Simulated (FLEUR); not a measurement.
A run of FLEUR MaX-R8.1 (later development tree) is set up as follows.

inp.xml

```xml
<?xml version="1.0" encoding="UTF-8" standalone="no"?>
<fleurInput fleurInputVersion="0.39">
   <comment>
      BaBrF                                                                                               
   </comment>
   <calculationSetup>
      <cutoffs Kmax="4.1" Gmax="12.7" GmaxXC="12.7" numbands="0"/>
      <scfLoop itmax="80" minDistance="0.0001" maxIterBroyd="30" imix="Anderson" alpha="0.05" precondParam="0.0" spinf="2.0" sdNocoIR="T"/>
      <coreElectrons ctail="F" frcor="F" kcrel="0" coretail_lmax="0"/>
      <xcFunctional name="LibXC" relativisticCorrections="F">
         <LibXCName exchange="mgga_x_r2scan" correlation="mgga_c_r2scan"/>
         <AuxGGA exchange="117" correlation="130"/>
      </xcFunctional>
      <magnetism jspins="1"/>
      <soc l_soc="F" theta="0.0" phi="0.0" spav="F"/>
      <expertModes spex="0" secvar="F"/>
      <geometryOptimization l_f="F" forcealpha="1.0" forcemix="BFGS" epsdisp="0.00001" epsforce="0.00001"/>
      <ldaU l_linMix="F" mixParam="0.05" spinf="1.0"/>
   </calculationSetup>
   <cell>
      <bzIntegration valenceElectrons="88.0" mode="hist" fermiSmearingEnergy="0.00183747">
         <kPointListSelection listName="default-1"/>
         <!-- k-points included here -->
         <xi:include xmlns:xi="http://www.w3.org/2001/XInclude" href="kpts.xml"> </xi:include>
      </bzIntegration>
      <!-- symmetry operations included here -->
      <xi:include xmlns:xi="http://www.w3.org/2001/XInclude" href="sym.xml"> </xi:include>
      <bulkLattice scale="1.0">
         <bravaisMatrix>
            <row-1>    8.5188853696968003     0.0000000000000000     0.0000000000000000</row-1>
            <row-2>    0.0000000000000000     8.5188853696968003     0.0000000000000000</row-2>
            <row-3>    0.0000000000000000     0.0000000000000000    14.0614520931485991</row-3>
         </bravaisMatrix>
      </bulkLattice>
   </cell>
   <atomSpecies>
      <species name="Barium (Ba)" element="Ba" atomicNumber="56">
         <mtSphere radius="2.57" gridPoints="849" logIncrement="0.015"/>
         <atomicCutoffs lmax="10" lnonsphr="10"/>
         <electronConfig flipSpins="F">
[... 21 lines left out ...]
         <lo type="SCLO" l="2" n="3" eDeriv="0"/>
         <lo type="SCLO" l="2" n="3" eDeriv="1"/>
         <lo type="SCLO" l="0" n="4" eDeriv="2"/>
         <lo type="SCLO" l="1" n="4" eDeriv="2"/>
         <lo type="SCLO" l="3" n="4" eDeriv="2"/>
      </species>
      <species name="Fluorine (F)" element="F" atomicNumber="9">
         <mtSphere radius="2.09" gridPoints="691" logIncrement="0.016"/>
         <atomicCutoffs lmax="8" lnonsphr="8"/>
         <electronConfig flipSpins="F">
            <coreConfig>(1s1/2)</coreConfig>
            <valenceConfig>(2s1/2) (2p1/2) (2p3/2)</valenceConfig>
            <stateOccupation state="(2p1/2)" spinUp="0.833333" spinDown="0.833333"/>
            <stateOccupation state="(2p3/2)" spinUp="1.666667" spinDown="1.666667"/>
         </electronConfig>
         <energyParameters s="2" p="2" d="3" f="4"/>
         <lo type="SCLO" l="0" n="2" eDeriv="2"/>
         <lo type="SCLO" l="1" n="2" eDeriv="2"/>
         <lo type="SCLO" l="2" n="3" eDeriv="2"/>
      </species>
   </atomSpecies>
   <atomGroups>
      <atomGroup species="Barium (Ba)">
         <relPos label="                   1">-1.000/4.000 1.000/4.000 -.1911000000</relPos>
         <relPos label="                   2">1.000/4.000 -1.000/4.000 .1911000000</relPos>
         <force calculate="T" relaxXYZ="TTT"/>
      </atomGroup>
      <atomGroup species="Bromine (Br)">
         <relPos label="                   3">-1.000/4.000 1.000/4.000 .3503000000</relPos>
         <relPos label="                   4">1.000/4.000 -1.000/4.000 -.3503000000</relPos>
         <force calculate="T" relaxXYZ="TTT"/>
      </atomGroup>
      <atomGroup species="Fluorine (F)">
         <relPos label="                   5">1.000/4.000 1.000/4.000 .0000000000</relPos>
         <relPos label="                   6">-1.000/4.000 -1.000/4.000 .0000000000</relPos>
         <force calculate="T" relaxXYZ="TTT"/>
      </atomGroup>
   </atomGroups>
   <output dos="F" band="F" slice="F">
      <checks vchk="F" cdinf="F"/>
      <bandDOS minEnergy="-.5*Htr" maxEnergy="0.5*Htr" sigma="0.015" storeEVData="T"/>
      <vacuumDOS vacdos="F" integ="F" star="F" nstars="0" locx1="0.0" locy1="0.0" locx2="0.0" locy2="0.0" nstm="0" tworkf="0.0"/>
      <unfoldingBand unfoldBand="F" supercellX="1" supercellY="1" supercellZ="1"/>
      <plotting iplot="0" polar="F">
         <plot TwoD="T" vec1="  1.0  0.0  0.0" vec2="  0.0  1.0  0.0" vec3="  0.0  0.0  1.0" zero="  0.0  0.0  0.0" file="plot"/>
      </plotting>
      <chargeDensitySlicing numkpt="0" minEigenval="0.0" maxEigenval="0.0" nnne="0" pallst="F"/>
      <specialOutput eonly="F"/>
      <moessbauerParams electricFieldGradient="T" isomerShift="T" coreHyperfine="T" valenceHyperfine="T"/>
      <magneticCircularDichroism mcd="F" energyLo="-10.0" energyUp="0.0"/>
   </output>
  <!-- We include the file relax.xml here to enable relaxations (see documentation) -->
  <xi:include xmlns:xi="http://www.w3.org/2001/XInclude" href="relax.xml"> <xi:fallback/> </xi:include>
</fleurInput>
```

File crystal.txt:

```
BaBrF
&input cartesian=F /
4.5080000000  0.0000000000  0.0000000000
0.0000000000  4.5080000000  0.0000000000
0.0000000000  0.0000000000  7.4410000000
1.8897261246
1.0 1.0 1.0

6
56 0.0000000000  0.5000000000  0.8089000000
56 0.5000000000  0.0000000000  0.1911000000
35 0.0000000000  0.5000000000  0.3503000000
35 0.5000000000  0.0000000000  0.6497000000
9 0.5000000000  0.5000000000  0.0000000000
9 0.0000000000  0.0000000000  0.0000000000

&kpt div1=6 div2=6 div3=4 gamma=T /
```

File inp.xml (bands):

```
<?xml version="1.0" encoding="UTF-8" standalone="no"?>
<fleurInput fleurInputVersion="0.39">
   <comment>
      BaBrF                                                                                               
   </comment>
   <calculationSetup>
      <cutoffs Kmax="4.1" Gmax="12.7" GmaxXC="12.7" numbands="0"/>
      <scfLoop itmax="80" minDistance="0.0001" maxIterBroyd="30" imix="Anderson" alpha="0.05" precondParam="0.0" spinf="2.0" sdNocoIR="T"/>
      <coreElectrons ctail="F" frcor="F" kcrel="0" coretail_lmax="0"/>
      <xcFunctional name="LibXC" relativisticCorrections="F">
         <LibXCName exchange="mgga_x_r2scan" correlation="mgga_c_r2scan"/>
         <AuxGGA exchange="117" correlation="130"/>
      </xcFunctional>
      <magnetism jspins="1"/>
      <soc l_soc="F" theta="0.0" phi="0.0" spav="F"/>
      <expertModes spex="0" secvar="F"/>
      <geometryOptimization l_f="F" forcealpha="1.0" forcemix="BFGS" epsdisp="0.00001" epsforce="0.00001"/>
      <ldaU l_linMix="F" mixParam="0.05" spinf="1.0"/>
   </calculationSetup>
   <cell>
      <bzIntegration valenceElectrons="88.0" mode="hist" fermiSmearingEnergy="0.00183747">
         <kPointListSelection listName="path-1"/>
         <!-- k-points included here -->
         <xi:include xmlns:xi="http://www.w3.org/2001/XInclude" href="kpts.xml"> </xi:include>
      </bzIntegration>
      <!-- symmetry operations included here -->
      <xi:include xmlns:xi="http://www.w3.org/2001/XInclude" href="sym.xml"> </xi:include>
      <bulkLattice scale="1.0">
         <bravaisMatrix>
            <row-1>    8.5188853696968003     0.0000000000000000     0.0000000000000000</row-1>
            <row-2>    0.0000000000000000     8.5188853696968003     0.0000000000000000</row-2>
            <row-3>    0.0000000000000000     0.0000000000000000    14.0614520931485991</row-3>
         </bravaisMatrix>
      </bulkLattice>
   </cell>
   <atomSpecies>
      <species name="Barium (Ba)" element="Ba" atomicNumber="56">
         <mtSphere radius="2.57" gridPoints="849" logIncrement="0.015"/>
         <atomicCutoffs lmax="10" lnonsphr="10"/>
         <electronConfig flipSpins="F">
[... 19 lines left out ...]
         </electronConfig>
         <energyParameters s="4" p="4" d="4" f="4"/>
         <lo type="SCLO" l="2" n="3" eDeriv="0"/>
         <lo type="SCLO" l="2" n="3" eDeriv="1"/>
         <lo type="SCLO" l="0" n="4" eDeriv="2"/>
         <lo type="SCLO" l="1" n="4" eDeriv="2"/>
         <lo type="SCLO" l="3" n="4" eDeriv="2"/>
      </species>
      <species name="Fluorine (F)" element="F" atomicNumber="9">
         <mtSphere radius="2.09" gridPoints="691" logIncrement="0.016"/>
         <atomicCutoffs lmax="8" lnonsphr="8"/>
         <electronConfig flipSpins="F">
            <coreConfig>(1s1/2)</coreConfig>
            <valenceConfig>(2s1/2) (2p1/2) (2p3/2)</valenceConfig>
            <stateOccupation state="(2p1/2)" spinUp="0.833333" spinDown="0.833333"/>
            <stateOccupation state="(2p3/2)" spinUp="1.666667" spinDown="1.666667"/>
         </electronConfig>
         <energyParameters s="2" p="2" d="3" f="4"/>
         <lo type="SCLO" l="0" n="2" eDeriv="2"/>
         <lo type="SCLO" l="1" n="2" eDeriv="2"/>
         <lo type="SCLO" l="2" n="3" eDeriv="2"/>
      </species>
   </atomSpecies>
   <atomGroups>
      <atomGroup species="Barium (Ba)">
         <relPos label="                   1">-1.000/4.000 1.000/4.000 -.1911000000</relPos>
         <relPos label="                   2">1.000/4.000 -1.000/4.000 .1911000000</relPos>
         <force calculate="T" relaxXYZ="TTT"/>
      </atomGroup>
      <atomGroup species="Bromine (Br)">
         <relPos label="                   3">-1.000/4.000 1.000/4.000 .3503000000</relPos>
         <relPos label="                   4">1.000/4.000 -1.000/4.000 -.3503000000</relPos>
         <force calculate="T" relaxXYZ="TTT"/>
      </atomGroup>
      <atomGroup species="Fluorine (F)">
         <relPos label="                   5">1.000/4.000 1.000/4.000 .0000000000</relPos>
         <relPos label="                   6">-1.000/4.000 -1.000/4.000 .0000000000</relPos>
         <force calculate="T" relaxXYZ="TTT"/>
      </atomGroup>
   </atomGroups>
   <output dos="F" band="T" slice="F">
      <checks vchk="F" cdinf="F"/>
      <bandDOS minEnergy="-.5*Htr" maxEnergy="0.5*Htr" sigma="0.015" storeEVData="T"/>
      <vacuumDOS vacdos="F" integ="F" star="F" nstars="0" locx1="0.0" locy1="0.0" locx2="0.0" locy2="0.0" nstm="0" tworkf="0.0"/>
      <unfoldingBand unfoldBand="F" supercellX="1" supercellY="1" supercellZ="1"/>
      <plotting iplot="0" polar="F">
         <plot TwoD="T" vec1="  1.0  0.0  0.0" vec2="  0.0  1.0  0.0" vec3="  0.0  0.0  1.0" zero="  0.0  0.0  0.0" file="plot"/>
      </plotting>
      <chargeDensitySlicing numkpt="0" minEigenval="0.0" maxEigenval="0.0" nnne="0" pallst="F"/>
      <specialOutput eonly="F"/>
      <moessbauerParams electricFieldGradient="T" isomerShift="T" coreHyperfine="T" valenceHyperfine="T"/>
      <magneticCircularDichroism mcd="F" energyLo="-10.0" energyUp="0.0"/>
   </output>
  <!-- We include the file relax.xml here to enable relaxations (see documentation) -->
  <xi:include xmlns:xi="http://www.w3.org/2001/XInclude" href="relax.xml"> <xi:fallback/> </xi:include>
</fleurInput>
```

Potentials or basis: all-electron, FLAPW.

Command:

```bash
$ inpgen -f crystal.txt -profile fastHighL
$ # inp.xml edited to the form shown
$ mpirun -n 4 fleur_MPI -pe_per_kpt 1
$ mpirun -n 4 fleur_MPI -pe_per_kpt 1   # second run, on inp.xml (bands)
```

Q: Estimate the band gap on the k mesh.

A: 5.37 eV, direct.

Q: What does it give for the band gap along the path?

A: 5.37 eV, direct.

Levels at the corners of the path, in eV from the valence-band top:
| point | band 40 | band 41 | band 42 | band 43 | band 44 | band 45 | band 46 | band 47 | band 48 | band 49 |
| --- | --- | --- | --- | --- | --- | --- | --- | --- | --- | --- |
| Γ | -0.80 | -0.80 | -0.04 | 0.00 | 0.00 | 5.37 | 6.21 | 6.70 | 6.98 | 7.10 |
| X | -1.18 | -0.67 | -0.67 | -0.33 | -0.33 | 6.52 | 6.52 | 6.98 | 6.98 | 7.69 |
| M | -1.48 | -0.66 | -0.66 | -0.31 | -0.31 | 6.92 | 6.92 | 7.45 | 7.45 | 8.80 |
| Γ | -0.80 | -0.80 | -0.04 | 0.00 | 0.00 | 5.37 | 6.21 | 6.70 | 6.98 | 7.10 |
| Z | -0.71 | -0.71 | -0.52 | -0.06 | -0.06 | 6.04 | 6.06 | 7.11 | 7.26 | 7.59 |
| R | -1.31 | -0.64 | -0.64 | -0.30 | -0.30 | 6.74 | 6.74 | 7.79 | 7.79 | 7.98 |
| A | -1.49 | -0.62 | -0.62 | -0.30 | -0.30 | 7.55 | 7.55 | 7.85 | 7.85 | 8.73 |
| Z | -0.71 | -0.71 | -0.52 | -0.06 | -0.06 | 6.04 | 6.06 | 7.11 | 7.26 | 7.59 |
| X | -1.18 | -0.67 | -0.67 | -0.33 | -0.33 | 6.52 | 6.52 | 6.98 | 6.98 | 7.69 |
| R | -1.31 | -0.64 | -0.64 | -0.30 | -0.30 | 6.74 | 6.74 | 7.79 | 7.79 | 7.98 |
| M | -1.48 | -0.66 | -0.66 | -0.31 | -0.31 | 6.92 | 6.92 | 7.45 | 7.45 | 8.80 |
| A | -1.49 | -0.62 | -0.62 | -0.30 | -0.30 | 7.55 | 7.55 | 7.85 | 7.85 | 8.73 |

Caveat: the meta-GGA is that of a development version, with a GGA for the radial functions and cores and without core tails; spin-orbit coupling is left out, which moves the levels of the heavy elements. r2SCAN opens gaps a little over a GGA but as a rule still falls short of measured ones.

Cost: the r2SCAN band structure behind this (6 atoms in its input) took 5.2 min of wall time on 4 MPI ranks of Arm Neoverse N1. Launch command: `inpgen -f crystal.txt -profile fastHighL; mpirun -n 4 fleur_MPI -pe_per_kpt 1; mpirun -n 4 fleur_MPI -pe_per_kpt 1 (bands)`. The host was shared, so the time is rough.
